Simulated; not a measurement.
137Ba fingerprints of the forms of BaReH₉

Level of theory: DFT, PBE, plane waves and PAW, scalar-relativistic, 420 eV cutoff. Q(137Ba) = 236.0 mb, I = 3/2. The cells come from the Materials Project (computed, not necessarily observed phases), with the atoms as given. Forces reach 0.2 eV/Å in them. Spin–orbit coupling is left out, which moves gradients at and beside heavy atoms (Ba, Re) by some per cent and at some sites by far more.

Q: A calculated 137Ba parameter set reads: |C_Q| = 28.9 MHz, η = 0.36. Which structure does it belong to?
A. P6_3/mmc, 22 atoms in the cell run; Ba site: 18 H at 2.78–2.90 Å
B. Cmcm, 22 atoms in the cell run; Ba site: 18 H at 2.68–3.04 Å

A: B. BaReH9 in Cmcm gives |C_Q| = 28.9 MHz, η = 0.36; there Ba has 18 H at 2.68–3.04 Å. BaReH9 in P6_3/mmc gives |C_Q| = 16.1 MHz, η = 0.00; there Ba has 18 H at 2.78–2.90 Å.

Time and hardware: of two timed runs behind this, the shorter took 21 s of wall time and the longer 50 s, on one thread of Arm Neoverse N1 or Intel Xeon Platinum 8259CL (Skylake/Cascade Lake). Shared hosts; development build.
